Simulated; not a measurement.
# Cd2Hg (I4/mmm): convergence with ecutfock ratio

Aim: find how far ecutfock ratio must go before the results for Cd2Hg settle, at HSE06. This setting moves, with any that are tied to it; all else stays.

Everything below comes from runs of the program. Logs are shortened: lines on timing, memory, paths and dates and some standing lists are left out, and cuts for length are marked.

### 1 The structure

The structure is tetragonal, space group I4/mmm (No. 139). Conventional cell: a = 4.018 Å, b = 4.018 Å, c = 8.582 Å, α = 90.00°, β = 90.00°, γ = 90.00°. Hg (site symmetry 4/mmm) is surrounded by 10 Cd at 2.87 to 3.18 Å. Cd (site symmetry 4mm) is surrounded by 5 Cd at 2.85 to 3.19 Å and 5 Hg at 2.87 to 3.18 Å.

The cell comes from a database or a generator and needn't be the stable form of this composition.

### 2 With ecutfock ratio 1

The input, input.yaml:

```yaml
crystal:
  lattice:
    - [-2.0090242229, 2.0090242229, 4.2908676825]
    - [2.0090242229, -2.0090242229, 4.2908676825]
    - [2.0090242229, 2.0090242229, -4.2908676825]
  atoms:
    - { symbol: Hg, position: [0.0, 0.0, 0.0] }
    - { symbol: Cd, position: [0.66578989, 0.66578989, 0.0] }
    - { symbol: Cd, position: [0.33421011, 0.33421011, 0.0] }
hamiltonian:
  xc: hse06
  pseudopotentials: { kind: paw }
kpoints:
  mp_grid: { grid: [5, 5, 5] }
scf:
  occupations: { method: fermi_dirac, width: 0.1 }
  exx: { ecutfock_ratio: 1 }
output:
  forces: true
  stress: true
  eigenvalues: true
```

Potentials or basis: built-in PAW.

Launch:

```console
dft run input.yaml --threads 2 --pin off --max-ram 5632MiB --backend cpu --events-out ev --progress --plain --runs-dir out
```

Wall time 28 s (2 threads of Intel Xeon Platinum 8488C (Sapphire Rapids), shared host); peak memory 1.4 GiB.

Results:

- Free energy: -30332.7683 eV
- Pressure: 0.6 GPa
- Largest force: 0.100 eV/Å
- Band gap on the k mesh: none (metal or under the smearing width)

### 3 With ecutfock ratio 2

Changes to input.yaml since step 2:

```diff
@@ -16,3 +16,3 @@
   occupations: { method: fermi_dirac, width: 0.1 }
-  exx: { ecutfock_ratio: 1 }
+  exx: { ecutfock_ratio: 2 }
 output:
```

Potentials or basis: built-in PAW.

Launch:

```console
dft run input.yaml --threads 2 --pin off --max-ram 5632MiB --backend cpu --events-out ev --progress --plain --runs-dir out
```

Run time: 33 s. Hardware: 2 threads of Intel Xeon Platinum 8488C (Sapphire Rapids), shared host; peak memory 1.7 GiB.

What came out:

| Quantity | Value |
| --- | --- |
| Free energy | -30333.0173 eV |
| Pressure | 0.6 GPa |
| Largest force | 0.100 eV/Å |
| Band gap on the k mesh | none (metal or under the smearing width) |

### 4 With ecutfock ratio 3

Changes to input.yaml since step 3:

```diff
@@ -16,3 +16,3 @@
   occupations: { method: fermi_dirac, width: 0.1 }
-  exx: { ecutfock_ratio: 2 }
+  exx: { ecutfock_ratio: 3 }
 output:
```

Launch:

```console
dft run input.yaml --threads 2 --pin off --max-ram 5632MiB --backend cpu --events-out ev --progress --plain --runs-dir out
```

It took 36 s on 2 threads of Intel Xeon Platinum 8488C (Sapphire Rapids), shared host; peak memory 1.9 GiB.

It converged, with:

* Free energy: -30333.0174 eV
* Pressure: 0.6 GPa
* Largest force: 0.100 eV/Å
* Band gap on the k mesh: none (metal or under the smearing width)

### 5 With ecutfock ratio 4

Changes to input.yaml since step 4:

```diff
@@ -16,3 +16,3 @@
   occupations: { method: fermi_dirac, width: 0.1 }
-  exx: { ecutfock_ratio: 3 }
+  exx: { ecutfock_ratio: 4 }
 output:
```

Potentials or basis: built-in PAW.

Launch:

```console
dft run input.yaml --threads 2 --pin off --max-ram 5632MiB --backend cpu --events-out ev --progress --plain --runs-dir out
```

The log of the run:

```text
Warning: output.stress: scf.convergence.dr2_threshold = 1e-7 eV (the SCF's general default) is looser than the 3e-10 eV advised for a printed stress (1e-10 eV for each atom of the cell: 3). What an SCF threshold leaves in a stress goes as its square root, and in the free energy as the threshold itself, and one threshold admits the most on a small cell: of the crystals measured, under no hybrid functional and no lock of the moments, on runs that ended without the residual-converged pass, on stresses that held no estimate of that error, the worst erred by over 100 MPa in a component at 1e-7 eV an atom and by under 5 at 1e-10. Set scf.convergence.dr2_threshold to 3e-10 eV or tighter. The threshold is an SCF's pass mark: one that does not reach it within its budget of iterations ends unconverged, or closes short of it on a stop that the run arms, and scf.convergence.dr2_threshold's page says what that costs each kind of run
Warning: output.stress: scf.exx.energy_threshold = 1e-6 eV is looser than the 3e-8 eV advised for a stress under a hybrid functional (1e-8 eV for each atom of the cell: 3). Every SCF of the exchange loop can meet its threshold on dr2 while the loop round them stops early: no threshold on dr2 bounds what that leaves in the stress. Set scf.exx.energy_threshold to 3e-8 eV or tighter. The threshold is the loop's pass mark: a loop that does not reach it within its budget of cycles ends unconverged, and scf.exx.energy_threshold's page has the law
Warning: RAYON_NUM_THREADS=2 ignored (pool sized by the plan → 2); use --threads N
Engine: dft, x86_64-unknown-linux-gnu
Pseudopotentials: kind: paw
Pseudopotential: Hg, paw, valence charge 20, recommended cutoff 420 eV (normal), Hg.paw
Pseudopotential: Cd, paw, valence charge 20, recommended cutoff 420 eV (normal), Cd.paw
Functional definition: HSE06
  parameter a = 0.25
  parameter omega = 0.11/bohr
  exchange = pbe_x - a*pbe_x_sr(omega) + a*exact_x_sr(omega)
  correlation = pbe_c
Crystal: 3 atoms, lattice volume = 69.275 Å³
Basis set: ecut = 420 eV, 1355 PW (Γ), exchange–correlation on 72×72×72 points (8 copies of the dense FFT grid, shifted against one another)
Bands: 36, of which v1, the nominal top of the filled ones, is band 30 counted from 1 (29 counted from 0)
Symmetry: 16 space group operations
[... 75 lines left out ...]
  E_aug_tail   = 0.000931  (compensation charges beyond the density's cutoff)
  E_ewald      = -8700.987164
  E_core_change = -3.036104  (= ΣΔE_core)
  E_smearing   = -0.021971  (= −TS)
  E_closure    = -0.000001  (closes the sum)
  Σ components = -30333.017360   (vs F -30333.017360, Δ=3.64e-12)
--- Forces (eV/Å), atoms counted from 1 ---
  atom   1  Hg    -0.00000000     0.00000000    -0.00000000
  atom   2  Cd     0.00000000     0.00000000     0.10019613
  atom   3  Cd     0.00000000     0.00000000    -0.10019613
  max |Σ_I F_I| component: 1.39e-17 eV/Å
--- Stress (GPa, compression-positive) ---
       -0.144046       0.000000       0.000000
        0.000000      -0.144046       0.000000
        0.000000       0.000000       1.986150
  P = ⅓ Tr σ = 0.5660 GPa (5.660 kbar)
--- Band table (eV; the first three rows and the last of 18) ---
  k-point 0: bands = ["-106.3722", "-94.4773", "-94.4732", "-54.1925", "-54.1798", "-54.1798", "-54.1713", "-54.1713", "-54.1529", "-53.5423", "-53.5096", "-53.5096", "3.0247", "3.0733", "3.2054", "3.4136", "3.4136", "3.5474", "3.5627", "3.5866", "3.5866", "3.9088", "4.1616", "5.1595", "5.4241", "5.4241", "5.4255", "5.7436", "15.5515", "15.6417", "17.8278", "18.5770", "18.6592", "18.6592", "19.0641", "19.0641"]
  k-point 1: bands = ["-106.3722", "-94.4770", "-94.4735", "-54.1924", "-54.1804", "-54.1760", "-54.1749", "-54.1709", "-54.1527", "-53.5422", "-53.5096", "-53.5096", "2.8922", "3.1197", "3.3003", "3.3143", "3.3160", "3.3222", "3.6065", "3.6573", "3.6688", "3.9746", "5.0464", "5.3777", "5.3779", "5.5025", "5.5783", "5.7435", "14.2306", "14.8002", "16.5184", "16.6575", "16.8749", "16.9127", "20.2048", "23.6170"]
  k-point 2: bands = ["-106.3723", "-94.4765", "-94.4739", "-54.1906", "-54.1826", "-54.1813", "-54.1702", "-54.1685", "-54.1539", "-53.5422", "-53.5095", "-53.5091", "2.7742", "3.0961", "3.3006", "3.3011", "3.3126", "3.4673", "3.6616", "3.6677", "3.6707", "3.9321", "5.1190", "5.2529", "5.5052", "5.6268", "5.7104", "8.4552", "12.3612", "13.1004", "14.0278", "14.7489", "15.1879", "19.1224", "19.4125", "23.3142"]
  k-point 17: bands = ["-106.3722", "-94.4758", "-94.4747", "-54.1890", "-54.1819", "-54.1807", "-54.1701", "-54.1691", "-54.1553", "-53.5424", "-53.5094", "-53.5093", "2.6269", "3.0965", "3.1346", "3.1665", "3.1830", "3.4838", "3.7663", "3.7772", "3.8250", "3.9828", "5.4134", "5.5008", "5.5867", "5.6491", "5.6828", "7.1840", "7.8905", "12.1876", "16.0923", "18.5200", "22.5303", "22.7810", "22.9296", "24.8458"]
```

Wall time 36 s (2 threads of Intel Xeon Platinum 8488C (Sapphire Rapids), shared host); peak memory 1.9 GiB.

Results:

- Free energy: -30333.0174 eV
- Pressure: 0.6 GPa
- Largest force: 0.100 eV/Å
- Band gap on the k mesh: none (metal or under the smearing width)

### 6 Result

| ecutfock ratio | energy less the tightest run, at zero smearing (meV/atom) | SCF cycles | CPU time (s) | peak memory (GiB) |
| --- | --- | --- | --- | --- |
| 1 | 83.02 | 21 | 52 | 1.4 |
| 2 | 0.02 | 22 | 62 | 1.7 |
| 3 | 0.00 | 22 | 68 | 1.9 |
| 4 | 0.00 | 22 | 69 | 1.9 |

Against the tightest run, the energy stays within 1 meV/atom from 2 on. The tightest run that finished is the yardstick and may itself not be fully converged.

Caveats: all runs use coarse meshes; the PAW data sets come from PBE, with cores solved anew for the run's functional, which leaves a small shift of forces and pressure; the thresholds are loose for stress.
